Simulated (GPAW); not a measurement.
# MoSe2 in GPAW: settings compared

One slab, MoSe2, is run at these levels: PBE, RPBE, LDA, PBEsol; tasks: dielectric tensor.

Everything below comes from runs of GPAW 26.7.0. Logs are shortened: lines on timing, memory, paths and dates and some standing lists are left out, and cuts for length are marked. The log counts tension as positive stress, the text compression.

### Step 1. Starting point

The cell holds a slab with vacuum, 12 atoms: a = 3.321 Å, b = 3.321 Å, c = 36.044 Å, α = 90.00°, β = 90.00°, γ = 120.00°.

### Step 2. Dielectric tensor, PBE

run.py

```python
import numpy as np
from ase import Atoms
from ase.dft.bandgap import bandgap
from ase.io import write
from gpaw import GPAW, PW
from gpaw.response.df import DielectricFunction

atoms = Atoms(['Mo', 'Mo', 'Mo', 'Mo', 'Se', 'Se', 'Se', 'Se', 'Se', 'Se', 'Se', 'Se'],
              cell=[[3.3211509288, 0.0, 0.0],
                    [-1.6605754644, 2.8762010742, 0.0],
                    [0.0, 0.0, 36.0444960177]],
              scaled_positions=[[0.3333333333, 0.6666666667, 0.09443561],
                                [0.3333333333, 0.6666666667, 0.71745769],
                                [0.6666666667, 0.3333333333, 0.28254231],
                                [0.6666666667, 0.3333333333, 0.90556439],
                                [0.6666666667, 0.3333333333, 0.04853547],
                                [0.6666666667, 0.3333333333, 0.67161691],
                                [0.3333333333, 0.6666666667, 0.2366364],
                                [0.3333333333, 0.6666666667, 0.85966561],
                                [0.6666666667, 0.3333333333, 0.14033439],
                                [0.6666666667, 0.3333333333, 0.7633636],
                                [0.3333333333, 0.6666666667, 0.32838309],
                                [0.3333333333, 0.6666666667, 0.95146453]],
              pbc=True)

calc = GPAW(mode=PW(400),
            xc='PBE',
            kpts={'size': (6, 6, 1), 'gamma': True},
            occupations={'name': 'fermi-dirac', 'width': 0.001},
            nbands=87,
            convergence={'density': 1e-06},
            maxiter=150,
            txt='gpaw.txt')
atoms.calc = calc
energy = atoms.get_potential_energy()
calc.write('gs.gpw')
write('result.traj', atoms)
print(f'Energy: {energy:.6f} eV')
print('Fermi level:', round(calc.get_fermi_level(), 4), 'eV')
print(f'Gap: {bandgap(calc)[0]:.4f} eV, direct: {bandgap(calc, direct=True)[0]:.4f} eV')

for size in [(4, 4, 2)]:
    name = 'x'.join(str(n) for n in size)
    dense = calc.fixed_density(kpts={'size': size, 'gamma': True},
                               nbands=154, convergence={'bands': 148, 'eigenstates': 1e-7},
                               update_fermi_level=True, txt=f'dense-{name}.txt')
    dense.write(f'{name}.gpw', mode='all')
    df = DielectricFunction(f'{name}.gpw', frequencies=np.array([0.0]), hilbert=False, eta=0.001,
                            ecut=80, nbands=148, intraband=False, txt=f'df-{name}.txt')
    for xc in ['RPA']:
        for direction in ['x', 'y', 'z', [0, 1, 1], [1, 0, 1], [1, 1, 0]]:
            e0, e = df.get_macroscopic_dielectric_constant(xc=xc, direction=direction)
            print(f'{name} {xc} {direction}: {e0:.4f} without, {e:.4f} with local fields')
```

Potentials or basis: GPAW PAW data sets (gpaw-data 1.2.1), pw.

Run with:

```bash
OMP_NUM_THREADS=1 python run.py
```

gpaw.txt:

```text
__  _  _
 | _ |_)|_||  |
 |__||  | ||/\| - 26.7.0

Input parameters:
  mode=PW(ecut=400.0),
  convergence={'density': 1e-06},
  kpts=MonkhorstPack(size=(6, 6, 1), gamma=True),
  maxiter=150,
  nbands=87,
  occupations=Occupations(name='fermi-dirac', width=0.001),
  xc=XC(name='PBE')

Diagonalizing LCAO Hamiltonian
Converting LCAO to pw mode

        Se

           Mo

        Se

           Se
        Mo

           Se

        Se

           Mo
        Se

           Se

        Mo

           Se

Atoms  # Å, Bohr magnetons
|    | symbol |         x |        y |         z |    initial magnetic moments |
|----|--------|-----------|----------|-----------|-----------------------------|
|  0 |     Mo | -0.000000 | 1.917467 |  3.403884 | ( 0.0000,  0.0000,  0.0000) |
|  1 |     Mo | -0.000000 | 1.917467 | 25.860401 | ( 0.0000,  0.0000,  0.0000) |
|  2 |     Mo |  1.660575 | 0.958734 | 10.184095 | ( 0.0000,  0.0000,  0.0000) |
|  3 |     Mo |  1.660575 | 0.958734 | 32.640612 | ( 0.0000,  0.0000,  0.0000) |
|  4 |     Se |  1.660575 | 0.958734 |  1.749437 | ( 0.0000,  0.0000,  0.0000) |
|  5 |     Se |  1.660575 | 0.958734 | 24.208093 | ( 0.0000,  0.0000,  0.0000) |
|  6 |     Se | -0.000000 | 1.917467 |  8.529440 | ( 0.0000,  0.0000,  0.0000) |
|  7 |     Se | -0.000000 | 1.917467 | 30.986214 | ( 0.0000,  0.0000,  0.0000) |
|  8 |     Se |  1.660575 | 0.958734 |  5.058282 | ( 0.0000,  0.0000,  0.0000) |
|  9 |     Se |  1.660575 | 0.958734 | 27.515056 | ( 0.0000,  0.0000,  0.0000) |
| 10 |     Se | -0.000000 | 1.917467 | 11.836403 | ( 0.0000,  0.0000,  0.0000) |
| 11 |     Se | -0.000000 | 1.917467 | 34.295059 | ( 0.0000,  0.0000,  0.0000) |

Unit cell  # Å
| periodic |         x |        y |         z |   lengths |     angles |
|----------|-----------|----------|-----------|-----------|------------|
|      yes |  3.321151 | 0.000000 |  0.000000 |  3.321151 |  90.000000 |
|      yes | -1.660575 | 2.876201 |  0.000000 |  3.321151 |  90.000000 |
|      yes |  0.000000 | 0.000000 | 36.044496 | 36.044496 | 120.000000 |

Number of symmetries: 12
Symmetry operations  # r_c * U_cc + t_c -> r_c
|    | kind |            matrix            |
|----|------|------------------------------|
|  0 |  σ   |  1, 1, 0,  0,-1, 0,  0, 0, 1 |
|  1 |  S6  |  1, 1, 0, -1, 0, 0,  0, 0,-1 |
|  2 |  E   |  1, 0, 0,  0, 1, 0,  0, 0, 1 |
|  3 |  C2  |  1, 0, 0, -1,-1, 0,  0, 0,-1 |
|  4 |  C2  |  0, 1, 0,  1, 0, 0,  0, 0,-1 |
|  5 |  C3  |  0, 1, 0, -1,-1, 0,  0, 0, 1 |
|  6 |  S6  |  0,-1, 0,  1, 1, 0,  0, 0,-1 |
|  7 |  σ   |  0,-1, 0, -1, 0, 0,  0, 0, 1 |
|  8 |  σ   | -1, 0, 0,  1, 1, 0,  0, 0, 1 |
|  9 |  i   | -1, 0, 0,  0,-1, 0,  0, 0,-1 |
| 10 |  C3  | -1,-1, 0,  1, 0, 0,  0, 0, 1 |
| 11 |  C2  | -1,-1, 0,  0, 1, 0,  0, 0,-1 |

BZ-sampling:
  Number of BZ points: 36
  Number of IBZ points: 7

  Monkhorst-Pack size: [6, 6, 1]
  Monkhorst-Pack shift: [0.08333333333333333, 0.08333333333333333, 0.0]

K-points  # in reciprocal-cell coordinates
|   |                                coordinates |     weight |
|---|--------------------------------------------|------------|
| 0 | (  0.00000000,   0.00000000,   0.00000000) | 0.02777778 |
| 1 | (  0.16666667,   0.00000000,   0.00000000) | 0.16666667 |
| 2 | (  0.33333333,  -0.16666667,   0.00000000) | 0.16666667 |
| 3 | (  0.33333333,   0.00000000,   0.00000000) | 0.16666667 |
| 4 | (  0.33333333,   0.33333333,   0.00000000) | 0.05555556 |
| 5 | (  0.50000000,   0.33333333,   0.00000000) | 0.33333333 |
| 6 | (  0.50000000,   0.50000000,   0.00000000) | 0.08333333 |

Plane wave coefficients: 6369
Cutoff: 400.0 eV

Spin-components: 1 (collinear spins)
Bands:           87
Projectors:      64
Spin-degeneracy: 2
Datatype:        complex128

Parallelization:
  kpt:    1
  domain: 1
  band:   1

Density:
  Valence electrons: 104.0
  Components: 1
  Grid points: [ 16  16 168]
  Charge: 0.0  # |e|

Potential:
  Grid points: [ 16  16 168]

species:
  Mo:
    name:    Molybdenum
    Z:       42.0
    valence: 14
    core:    28
    charge:  0.0  # [|e|]
    compensation charges:
      type: gauss
      rc: 0.38  # [Å]
      lmax: 2
    cutoffs:
      filter: 2.16  # [Å]
      core: 1.42  # [Å]
    projectors
    | kind |    occ | energy [eV] | rcut [Å] |
    |------|--------|-------------|----------|
    |   4s |  2.000 |     -64.307 |    1.238 |
    |   5s |  1.000 |      -4.084 |    1.238 |
    |   4p |  6.000 |     -38.491 |    1.296 |
    |   5p |  0.000 |      -1.044 |    1.296 |
    |   4d |  5.000 |      -3.754 |    1.296 |
    |    d |        |      23.458 |    1.296 |

    Using partial waves for Mo as LCAO basis

  Se:
    name:    Selenium
    Z:       34.0
    valence: 6
    core:    28
    charge:  0.0  # [|e|]
    compensation charges:
      type: gauss
      rc: 0.27  # [Å]
      lmax: 2
    cutoffs:
      filter: 1.77  # [Å]
      core: 2.67  # [Å]
    projectors
    | kind |    occ | energy [eV] | rcut [Å] |
    |------|--------|-------------|----------|
    |   4s |  2.000 |     -17.277 |    0.847 |
    |   4p |  4.000 |      -6.512 |    1.005 |
    |    s |        |       9.935 |    0.847 |
    |    p |        |      20.699 |    1.005 |
    |    d |        |       0.000 |    0.847 |

    Using partial waves for Se as LCAO basis

Reference energy: -969364.547571  # eV

eigensolver:
  PPCG
  Converge bands: occupied
  niter=2

density mixing:
  MSR1-Mixer
  Pratt-step length: 0.05
  Maximum mixing coefficient: 0.75
  Old densities: 10
  SVD Regularization: 0.005
  Good broyden scale: 1.0
  Trust region scale: 1.0
  Backstep threshold: 4.0
  History deletion threshold: 6.0
  Fourier metric: weight=20.0, sigma=0.015

occupation numbers:
  Fermi-Dirac:
    width: 0.0010  # eV

poisson solver:
  ecut: 3200.0  # eV

xc functional:
  name: PBE with 2 nearest neighbor stencil

convergence criteria:
- Maximum integral of absolute [dens]ity change: 1e-06 electrons / valence electron
- Maximum [total energy] change in last 3 cyles: 0.0005 eV / valence electron
- Maximum integral of absolute [eigenst]ate change: 4e-08 eV^2 / valence electron
maximum number of iterations: 150

SCF iterations
|iter     | |      energy | eigst |  dens |
|---------|-|-------------|-------|-------|
|iter:   1| |  -85.295148 | +0.43 |       |
|iter:   2| |  -84.013843 | -1.13 | -1.01 |
|iter:   3| |  -81.392770 | -1.08 | -1.09 |
|iter:   4| |  -81.036200 | -1.65 | -1.39 |
|iter:   5| |  -81.327070 | -2.10 | -1.79 |
|iter:   6| |  -81.027587 | -2.29 | -1.77 |
|iter:   7| |  -81.008016 | -2.83 | -2.10 |
|iter:   8| |  -80.996363c| -3.27 | -2.32 |
|iter:   9| |  -80.992767c| -4.29 | -2.78 |
|iter:  10| |  -80.992754c| -5.52 | -3.19 |
|iter:  11| |  -80.992760c| -5.91 | -3.56 |
|iter:  12| |  -80.992760c| -7.03 | -4.34 |
|iter:  13| |  -80.992760c| -7.50c| -4.86 |
|iter:  14| |  -80.992760c| -7.79c| -5.46 |
|iter:  15| |  -80.992760c| -8.07c| -5.64 |
|iter:  16| |  -80.992760c| -8.31c| -6.13c|

Converged in 16 steps
Energy contributions relative to reference atoms: (reference = -969364.547571)

Energy contributions:
  Kinetic:          18.357352
  Coulomb:         -38.324539
  Zero:             -1.663920
  External:          0.000000
  Xc:              -59.361653
  Entropy:          -0.000000
  Spinorbit:         0.000000
  ----------------------------
  Free energy:     -80.992760
  Extrapolated:    -80.992760

dipole moment: (0.000050, 0.000086, 0.001079)  # |e|*Ang

Fermi level: 5.062
Eigenvalues  # (at kpt = [0.000, 0.000, 0.000])
| band index |      eig [eV] | occ [0-2] |
|------------|---------------|-----------|
|          0 |       -56.907 |     2.000 |
|        ... |               |           |
|         44 |         2.786 |     2.000 |
|         45 |         2.790 |     2.000 |
|         46 |         2.790 |     2.000 |
|         47 |         2.929 |     2.000 |
|         48 |         3.543 |     2.000 |
|         49 |         3.848 |     2.000 |
|         50 |         4.088 |     2.000 |
|         51 |         4.211 |     2.000 |
|         52 |         6.785 |     0.000 |
|         53 |         6.785 |     0.000 |
|         54 |         6.794 |     0.000 |
|         55 |         6.794 |     0.000 |
|         56 |         6.807 |     0.000 |
|         57 |         6.807 |     0.000 |
|         58 |         6.814 |     0.000 |
|         59 |         6.814 |     0.000 |
|        ... |               |           |
|         86 |        14.866 |     0.000 |

Gap: 1.162 eV
Transition (v -> c):
  (s=0, k=0, n=51, [0.00, 0.00, 0.00]) -> (s=0, k=4, n=52, [0.33, 0.33, 0.00])
Direct/indirect transitions are different
Direct gap: 1.369 eV
Transition at: (s=0, k=4, n=51, [0.33, 0.33, 0.00])
# Writing to gs.gpw (mode='')
```

Wall time 8.7 min (1 thread of Arm Neoverse V2, shared host); peak memory 0.98 GiB.

Results:

```yaml
Free_energy: -80.9928 eV
Band_gap_on_the_k_mesh: 1.16 eV, indirect (least direct gap 1.37 eV)
Electronic_dielectric_tensor_diagonal: 9.17, 9.17, 2.50
```

Electronic dielectric tensor:
```
9.17 0.00 0.00
0.00 9.17 0.00
0.00 0.00 2.50
```

Caveat: the k mesh is coarse (spacing up to 0.55 Å⁻¹), so the values aren't converged; the long-wavelength limit can be off by several per cent where d states take part.

### Step 3. Dielectric tensor, RPBE

Edit run.py of step 2 so:

```diff
@@ -26,3 +26,3 @@
 calc = GPAW(mode=PW(400),
-            xc='PBE',
+            xc='RPBE',
             kpts={'size': (6, 6, 1), 'gamma': True},
```

Potentials or basis: the program's PAW data sets (release 1.2.1) made for this functional, pw.

Run with:

```bash
OMP_NUM_THREADS=1 python run.py
```

gpaw.txt:

```text
__  _  _
 | _ |_)|_||  |
 |__||  | ||/\| - 26.7.0

Input parameters:
  mode=PW(ecut=400.0),
  convergence={'density': 1e-06},
  kpts=MonkhorstPack(size=(6, 6, 1), gamma=True),
  maxiter=150,
  nbands=87,
  occupations=Occupations(name='fermi-dirac', width=0.001),
  xc=XC(name='RPBE')

Diagonalizing LCAO Hamiltonian
Converting LCAO to pw mode

        Se

           Mo

        Se
[... 13 lines left out ...]
        Mo

           Se

Atoms  # Å, Bohr magnetons
|    | symbol |         x |        y |         z |    initial magnetic moments |
|----|--------|-----------|----------|-----------|-----------------------------|
|  0 |     Mo | -0.000000 | 1.917467 |  3.403884 | ( 0.0000,  0.0000,  0.0000) |
[... 168 lines left out ...]
|iter:   4| |  -75.906027 | -1.63 | -1.39 |
|iter:   5| |  -76.224677 | -2.08 | -1.78 |
|iter:   6| |  -75.910094 | -2.28 | -1.76 |
|iter:   7| |  -75.892002 | -2.80 | -2.10 |
|iter:   8| |  -75.879243c| -3.26 | -2.31 |
|iter:   9| |  -75.876524c| -4.36 | -2.82 |
|iter:  10| |  -75.876541c| -5.51 | -3.20 |
|iter:  11| |  -75.876562c| -5.84 | -3.54 |
|iter:  12| |  -75.876563c| -6.95 | -4.27 |
|iter:  13| |  -75.876563c| -7.73c| -4.76 |
|iter:  14| |  -75.876563c| -8.19c| -5.35 |
|iter:  15| |  -75.876563c| -8.39c| -5.42 |
|iter:  16| |  -75.876563c| -8.80c| -6.03c|

Converged in 16 steps
Energy contributions relative to reference atoms: (reference = -969445.758585)

Energy contributions:
  Kinetic:          22.263712
  Coulomb:         -41.468722
  Zero:             -1.873848
  External:          0.000000
  Xc:              -54.797706
  Entropy:          -0.000000
  Spinorbit:         0.000000
  ----------------------------
  Free energy:     -75.876563
  Extrapolated:    -75.876563

dipole moment: (0.000049, 0.000086, 0.001072)  # |e|*Ang

Fermi level: 5.169
Eigenvalues  # (at kpt = [0.000, 0.000, 0.000])
| band index |      eig [eV] | occ [0-2] |
|------------|---------------|-----------|
|          0 |       -56.830 |     2.000 |
|        ... |               |           |
|         44 |         2.885 |     2.000 |
|         45 |         2.889 |     2.000 |
|         46 |         2.889 |     2.000 |
|         47 |         3.025 |     2.000 |
|         48 |         3.654 |     2.000 |
|         49 |         3.944 |     2.000 |
[... 8 lines left out ...]
|         58 |         6.908 |     0.000 |
|         59 |         6.908 |     0.000 |
|        ... |               |           |
|         86 |        14.928 |     0.000 |

Gap: 1.175 eV
Transition (v -> c):
  (s=0, k=0, n=51, [0.00, 0.00, 0.00]) -> (s=0, k=4, n=52, [0.33, 0.33, 0.00])
Direct/indirect transitions are different
Direct gap: 1.368 eV
Transition at: (s=0, k=4, n=51, [0.33, 0.33, 0.00])
# Writing to gs.gpw (mode='')
```

Run time: 8.9 min. Hardware: 1 thread of Arm Neoverse V2, shared host; peak memory 0.98 GiB.

What came out:

| Quantity | Value |
| --- | --- |
| Free energy | -75.8766 eV |
| Band gap on the k mesh | 1.18 eV, indirect (least direct gap 1.37 eV) |
| Electronic dielectric tensor (diagonal) | 9.09, 9.09, 2.48 |

Electronic dielectric tensor:
```
9.09 0.00 0.00
0.00 9.09 0.00
0.00 0.00 2.48
```

Caveat: the k mesh is coarse (spacing up to 0.55 Å⁻¹), so the values aren't converged; the long-wavelength limit can be off by several per cent where d states take part.

### Step 4. Dielectric tensor, LDA

Edit run.py of step 3 so:

```diff
@@ -26,3 +26,3 @@
 calc = GPAW(mode=PW(400),
-            xc='RPBE',
+            xc='LDA',
             kpts={'size': (6, 6, 1), 'gamma': True},
```

Potentials or basis: the program's PAW data sets (release 1.2.1) made for this functional, pw.

Run with:

```bash
OMP_NUM_THREADS=1 python run.py
```

gpaw.txt:

```text
__  _  _
 | _ |_)|_||  |
 |__||  | ||/\| - 26.7.0

Input parameters:
  mode=PW(ecut=400.0),
  convergence={'density': 1e-06},
  kpts=MonkhorstPack(size=(6, 6, 1), gamma=True),
  maxiter=150,
  nbands=87,
  occupations=Occupations(name='fermi-dirac', width=0.001),
  xc=XC(name='LDA')

Diagonalizing LCAO Hamiltonian
Converting LCAO to pw mode

        Se

           Mo

        Se
[... 13 lines left out ...]
        Mo

           Se

Atoms  # Å, Bohr magnetons
|    | symbol |         x |        y |         z |    initial magnetic moments |
|----|--------|-----------|----------|-----------|-----------------------------|
|  0 |     Mo | -0.000000 | 1.917467 |  3.403884 | ( 0.0000,  0.0000,  0.0000) |
|  1 |     Mo | -0.000000 | 1.917467 | 25.860401 | ( 0.0000,  0.0000,  0.0000) |
|  2 |     Mo |  1.660575 | 0.958734 | 10.184095 | ( 0.0000,  0.0000,  0.0000) |
|  3 |     Mo |  1.660575 | 0.958734 | 32.640612 | ( 0.0000,  0.0000,  0.0000) |
|  4 |     Se |  1.660575 | 0.958734 |  1.749437 | ( 0.0000,  0.0000,  0.0000) |
|  5 |     Se |  1.660575 | 0.958734 | 24.208093 | ( 0.0000,  0.0000,  0.0000) |
|  6 |     Se | -0.000000 | 1.917467 |  8.529440 | ( 0.0000,  0.0000,  0.0000) |
|  7 |     Se | -0.000000 | 1.917467 | 30.986214 | ( 0.0000,  0.0000,  0.0000) |
|  8 |     Se |  1.660575 | 0.958734 |  5.058282 | ( 0.0000,  0.0000,  0.0000) |
|  9 |     Se |  1.660575 | 0.958734 | 27.515056 | ( 0.0000,  0.0000,  0.0000) |
| 10 |     Se | -0.000000 | 1.917467 | 11.836403 | ( 0.0000,  0.0000,  0.0000) |
| 11 |     Se | -0.000000 | 1.917467 | 34.295059 | ( 0.0000,  0.0000,  0.0000) |

Unit cell  # Å
[... 143 lines left out ...]
convergence criteria:
- Maximum integral of absolute [dens]ity change: 1e-06 electrons / valence electron
- Maximum [total energy] change in last 3 cyles: 0.0005 eV / valence electron
- Maximum integral of absolute [eigenst]ate change: 4e-08 eV^2 / valence electron
maximum number of iterations: 150

SCF iterations
|iter     | |      energy | eigst |  dens |
|---------|-|-------------|-------|-------|
|iter:   1| |  -96.067235 | +0.41 |       |
|iter:   2| |  -94.788953 | -1.19 | -1.02 |
|iter:   3| |  -92.064845 | -1.08 | -1.10 |
|iter:   4| |  -91.620191 | -1.65 | -1.40 |
|iter:   5| |  -91.854025 | -2.14 | -1.81 |
|iter:   6| |  -91.585077 | -2.32 | -1.79 |
|iter:   7| |  -91.563111 | -2.86 | -2.11 |
|iter:   8| |  -91.552410c| -3.27 | -2.32 |
|iter:   9| |  -91.547538c| -4.20 | -2.73 |
|iter:  10| |  -91.547480c| -5.45 | -3.19 |
|iter:  11| |  -91.547474c| -5.89 | -3.58 |
|iter:  12| |  -91.547474c| -6.83 | -4.38 |
|iter:  13| |  -91.547474c| -7.44c| -4.95 |
|iter:  14| |  -91.547474c| -7.71c| -5.44 |
|iter:  15| |  -91.547474c| -8.01c| -5.61 |
|iter:  16| |  -91.547474c| -8.22c| -5.98 |
|iter:  17| |  -91.547474c| -8.40c| -6.41c|

Converged in 17 steps
Energy contributions relative to reference atoms: (reference = -968216.641274)

Energy contributions:
  Kinetic:           4.917788
  Coulomb:         -26.656516
  Zero:             -1.345990
  External:          0.000000
  Xc:              -68.462755
  Entropy:          -0.000000
  Spinorbit:         0.000000
  ----------------------------
  Free energy:     -91.547474
  Extrapolated:    -91.547474

dipole moment: (0.000051, 0.000088, 0.001099)  # |e|*Ang

Fermi level: 4.767
Eigenvalues  # (at kpt = [0.000, 0.000, 0.000])
| band index |      eig [eV] | occ [0-2] |
|------------|---------------|-----------|
|          0 |       -57.033 |     2.000 |
|        ... |               |           |
|         44 |         2.496 |     2.000 |
|         45 |         2.501 |     2.000 |
|         46 |         2.501 |     2.000 |
|         47 |         2.650 |     2.000 |
|         48 |         3.245 |     2.000 |
|         49 |         3.568 |     2.000 |
[... 8 lines left out ...]
|         58 |         6.525 |     0.000 |
|         59 |         6.525 |     0.000 |
|        ... |               |           |
|         86 |        14.563 |     0.000 |

Gap: 1.105 eV
Transition (v -> c):
  (s=0, k=0, n=51, [0.00, 0.00, 0.00]) -> (s=0, k=2, n=52, [0.33, -0.17, 0.00])
Direct/indirect transitions are different
Direct gap: 1.370 eV
Transition at: (s=0, k=4, n=51, [0.33, 0.33, 0.00])
# Writing to gs.gpw (mode='')
```

stdout:

```text
Energy: -91.547474 eV
Fermi level: 4.7666 eV
Gap: 1.1052 eV, direct: 1.3697 eV
4x4x2 RPA x: 10.0038 without, 9.3125 with local fields
4x4x2 RPA y: 10.0038 without, 9.3125 with local fields
4x4x2 RPA z: 7.0386 without, 2.5340 with local fields
4x4x2 RPA [0, 1, 1]: 8.5212 without, 5.9232 with local fields
4x4x2 RPA [1, 0, 1]: 8.5212 without, 5.9232 with local fields
4x4x2 RPA [1, 1, 0]: 10.0038 without, 9.3125 with local fields
```

Run time: 11 min. Hardware: 1 thread of Arm Neoverse V1, shared host; peak memory 0.98 GiB.

What came out:

| Item | Value |
| --- | --- |
| Free energy | -91.5475 eV |
| Band gap on the k mesh | 1.11 eV, indirect (least direct gap 1.37 eV) |
| Electronic dielectric tensor (diagonal) | 9.31, 9.31, 2.53 |

Electronic dielectric tensor:
```
9.31 0.00 0.00
0.00 9.31 0.00
0.00 0.00 2.53
```

Caveat: the k mesh is coarse (spacing up to 0.55 Å⁻¹), so the values aren't converged; the long-wavelength limit can be off by several per cent where d states take part.

[end of part 1 of 2]
